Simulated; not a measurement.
**CaF2: moving Ca off its site**

CaF2, Fm-3m, a = 5.463 Å (as given, not relaxed at this level: 2.2 GPa). The program: PBE, PAW, 420 eV, Γ-centred 8×8×8 mesh on 3 atoms, Gaussian smearing 0.05 eV; no spin polarisation.

```xyz
3
Lattice="0.0000 2.7313 2.7313 2.7313 0.0000 2.7313 2.7313 2.7313 0.0000" Properties=species:S:1:pos:R:3 pbc="T T T"
Ca    0.0000    0.0000    0.0000
F     1.3656    1.3656    1.3656
F     4.0969    4.0969    4.0969
```

Atom 1 (Ca) moves by x along the unit vector (0.577, 0.577, 0.577), with its periodic images; all else is held. y is the free energy of the cell over the start, F the force along the path summed over the moved atoms. Symmetry makes y even in x.

```
 x (Å) y (meV) F (eV/Å)
-0.200     93.7      1.01
-0.100     22.1      0.45
 0.000      0.0      0.00
 0.025        ?         ?
 0.050      5.4     -0.22
 0.075     12.3     -0.33
 0.125     34.9     -0.58
 0.150     50.9     -0.71
 0.175     70.4     -0.85
```

Task: Fit y = c2 x² + c4 x⁴ to the energies of the other rows, give the force constant, and predict energy and force of the missing row.

Result: Least squares on the rows shown. y = 2162 x² + 4513 x⁴. The force constant is 2 c2 = 4.32 eV/Å², for the cell as given, at 2.2 GPa (for all images moving together, not for a lone atom). The force −dy/dx at the missing row is -0.11 eV/Å (computed -0.11). At x = 0.025 the fit asked for gives 1.4 meV. The run gave 1.4 meV, the same to the digits shown.

Time and hardware: 9 of the runs behind this (PBE single point; inputs of 3 atoms) took 1.5 to 6.5 s of wall time each (median 5.6 s), on one thread of Arm Neoverse V1 (where recorded). Launch command of the longest: `dft run input.yaml --threads 1 --pin off --max-ram 1228MiB --backend cpu --events-out ev --progress --plain --runs-dir out`. Some hosts were shared, so the times are rough. The program was a development build.
